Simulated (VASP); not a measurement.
ZrPbO3:

```
Pb Zr O
1.0
     4.20893    0.00000    0.00000
     0.00000    4.20893    0.00000
     0.00000    0.00000    4.20893
Pb Zr O
1 1 3
Direct
  0.50000 0.50000 0.50000
  0.00000 0.00000 0.00000
  0.00000 0.50000 0.00000
  0.00000 0.00000 0.50000
  0.50000 0.00000 0.00000
```

The cell is a database's computed one.

| Quantity | Value |
| --- | --- |
| Program | VASP 6.6.1 |
| Task | single point |
| Functional | PBEsol |
| Potentials or basis | VASP PAW PBE potentials, release 64 (Pb_d, Zr_sv, O) |
| Cutoff | 520 eV |
| k mesh | 6 × 6 × 6 |
| Occupations | fermi-dirac, width 0.05 eV |
| Spin | no spin polarisation |

On this cell: pressure -7.3 GPa; largest force zero by symmetry; band gap on the k mesh 2.19 eV, indirect (least direct gap 2.33 eV).

The same run follows on a disturbed copy (atoms moved at random, drawn with an rms of 0.05 Å):

```
CELL_PARAMETERS angstrom
4.20893 0.00000 0.00000
0.00000 4.20893 0.00000
0.00000 0.00000 4.20893
ATOMIC_POSITIONS crystal
Pb 0.49939 0.50042 0.50084
Zr 0.99647 0.00462 0.00465
O 0.99196 0.49880 0.00246
O 0.01083 0.00919 0.48914
O 0.50011 0.00322 0.00910
```

What changes?

The energy moves by +6.5 meV/atom; pressure -6.9 GPa; largest force 0.825 eV/Å; band gap on the k mesh 2.19 eV, indirect (least direct gap 2.33 eV).

Forces on the atoms (eV/Å):
```
Pb  -0.056 -0.065 -0.085
Zr   0.102 -0.161 -0.373
O    0.022  0.328 -0.174
O   -0.024 -0.058  0.823
O   -0.044 -0.044 -0.191
```

Stress tensor (GPa, compression positive):
```
-7.00 -0.02  0.00
-0.02 -7.04 -0.04
 0.00 -0.04 -6.64
```

Caveats: the PAW data sets were made with another functional, which shifts forces and pressure a little; spin-orbit coupling is left out, which as a rule narrows the gap of such compounds by several tenths of an eV.

A k mesh can miss the band edges.

Of two timed runs behind this (PBEsol single point; inputs of 5 atoms), the shorter needed 22 s of wall time and the longer 2.1 min, on 2 MPI ranks of AMD EPYC 7R13 (Zen 3). Launch command: `mpirun -np 2 vasp_std > vasp.out`. The hosts were shared, so the times are rough.
